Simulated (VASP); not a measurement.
Wanted: the native input for a VASP 6.6.1 run.

| Property | Result |
| --- | --- |
| Task | band structure |
| Functional | TB-mBJ |
| Potentials or basis | VASP PAW PBE potentials, release 64 (Re, C) |
| Cutoff | 520 eV |
| k mesh | 6 × 6 × 3 |
| Occupations | fermi-dirac, width 0.05 eV |
| Spin | spin-orbit coupling, no magnetisation |
| Further INCAR settings | ALGO = Normal; EDIFF = 1e-07; NBANDS = 52 |

The system is Re2C.

```xyz
6
Lattice="2.8558 0.0000 0.0000 -1.4279 2.4732 0.0000 0.0000 0.0000 9.8629" Properties=species:S:1:pos:R:3 pbc="T T T"
Re    0.0000    1.6488    8.7942
Re    1.4279    0.8244    3.8628
Re    1.4279    0.8244    1.0686
Re    0.0000    1.6488    6.0001
C     1.4279    0.8244    7.3971
C     0.0000    1.6488    2.4657
```

The cell is a database's computed one.

These files were run (other wordings do the same):

POSCAR

```
Re2C
1.0
    2.8557741595      0.0000000000      0.0000000000
   -1.4278870797      2.4731729696      0.0000000000
    0.0000000000      0.0000000000      9.8628597200
Re C
4 2
Direct
    0.3333333333      0.6666666667      0.8916501900
    0.6666666667      0.3333333333      0.3916501900
    0.6666666667      0.3333333333      0.1083498100
    0.3333333333      0.6666666667      0.6083498100
    0.6666666667      0.3333333333      0.7500000000
    0.3333333333      0.6666666667      0.2500000000
```

INCAR.step1

```
SYSTEM = Re2C
  ALGO = Normal
  EDIFF = 1E-5
  ENCUT = 520
  GGA = PE
  GGA_COMPAT = .FALSE.
  ISIF = 2
  ISMEAR = -1
  LASPH = .TRUE.
  LCHARG = .FALSE.
  LMAXMIX = 4
  LNONCOLLINEAR = .TRUE.
  LORBIT = 11
  LREAL = .FALSE.
  LSORBIT = .TRUE.
  LWAVE = .TRUE.
  MAGMOM = 0 0 0 0 0 0 0 0 0 0 0 0 0 0 0 0 0 0
  NBANDS = 52
  NELM = 60
  PREC = Accurate
  SIGMA = 0.05
```

INCAR.step2

```
SYSTEM = Re2C
  ALGO = Normal
  EDIFF = 1E-7
  ENCUT = 520
  GGA_COMPAT = .FALSE.
  ISIF = 2
  ISMEAR = -1
  ISTART = 1
  LASPH = .TRUE.
  LCHARG = .FALSE.
  LMAXMIX = 4
  LNONCOLLINEAR = .TRUE.
  LORBIT = 11
  LREAL = .FALSE.
  LSORBIT = .TRUE.
  LWAVE = .FALSE.
  MAGMOM = 0 0 0 0 0 0 0 0 0 0 0 0 0 0 0 0 0 0
  METAGGA = MBJ
  NBANDS = 52
  NELM = 60
  PREC = Accurate
  SIGMA = 0.05
```

KPOINTS

```
k-points
0
G
  6 6 3
  0 0 0
```

KPOINTS_OPT

```
path GMKGALHA,LM,KH
20
line-mode
reciprocal
 0.0000000000  0.0000000000  0.0000000000  G
 0.5000000000  0.0000000000  0.0000000000  M

 0.5000000000  0.0000000000  0.0000000000  M
 0.3333333333  0.3333333333  0.0000000000  K

 0.3333333333  0.3333333333  0.0000000000  K
 0.0000000000  0.0000000000  0.0000000000  G

 0.0000000000  0.0000000000  0.0000000000  G
 0.0000000000  0.0000000000  0.5000000000  A

 0.0000000000  0.0000000000  0.5000000000  A
 0.5000000000  0.0000000000  0.5000000000  L

 0.5000000000  0.0000000000  0.5000000000  L
 0.3333333333  0.3333333333  0.5000000000  H

 0.3333333333  0.3333333333  0.5000000000  H
 0.0000000000  0.0000000000  0.5000000000  A

 0.5000000000  0.0000000000  0.5000000000  L
 0.5000000000  0.0000000000  0.0000000000  M

 0.3333333333  0.3333333333  0.0000000000  K
 0.3333333333  0.3333333333  0.5000000000  H
```

Potentials or basis: VASP PAW PBE potentials, release 64 (Re, C).

Command:

```sh
$ cat potpaw_PBE.64/Re/POTCAR potpaw_PBE.64/C/POTCAR > POTCAR
$ cp INCAR.step1 INCAR
$ mpirun -np 1 vasp_ncl > vasp.out
$ cp INCAR.step2 INCAR
$ mpirun -np 1 vasp_ncl > vasp.out
```

It gave:

```yaml
Valence_electrons_inside_the_program's_atomic_spheres: Re 5.74; C 2.41
```

Caveat: the k mesh is coarse (spacing up to 0.42 Å⁻¹), so the values aren't converged.

It took 35 min on 1 thread of AMD EPYC 9R14 (Zen 4), on a shared host, peak memory 0.45 GiB.
